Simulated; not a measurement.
## ScIn3: phonons across the zone

All numbers below come from DFT PBE, scalar-relativistic, plane waves, PAW. Cutoff 420 eV, 10×10×10 k-points (Γ-centred), Fermi-Dirac smearing of 0.15 eV. No spin polarisation. Phonons by linear response, acoustic sum rule imposed.

Relaxed structure:
```
CELL_PARAMETERS angstrom
4.53979 0.00000 0.00000
0.00000 4.53979 0.00000
0.00000 0.00000 4.53979
ATOMIC_POSITIONS crystal
Sc 0.00000 0.00000 0.00000
In 0.00000 0.50000 0.50000
In 0.50000 0.00000 0.50000
In 0.50000 0.50000 0.00000
```

It was relaxed at this level from a cell as deposited in COD. In a metal, frequencies and elastic constants depend on the k mesh and the smearing, soft modes and shear constants most.

Force constants from linear response on a 2×2×2 q mesh.

Task: Is the structure dynamically stable on the q mesh?

Result: Yes, on this mesh: no mode is imaginary.

Task: Give the frequencies (cm⁻¹) at the zone-boundary points of high symmetry (interpolated where a point lies off the q mesh).

Result:
```csv
point,q,frequencies
X,0.000 0.500 0.000,62 62 69 69 95 104 106 119 119 141 158 158
M,0.500 0.500 0.000,59 64 80 80 92 92 100 121 125 142 158 158
R,0.500 0.500 0.500,52 52 61 61 61 92 92 92 142 182 182 182
```

Run time: the PBE phonon run behind this took 21 min on one thread of Intel Xeon at 2.7 GHz, with a peak memory of 1.7 GiB. Command: `dft run input.yaml --threads 1 --pin off --max-ram 2560MiB --backend cpu --events-out ev --progress --plain --runs-dir out`. The host was shared, and the program was a development build.
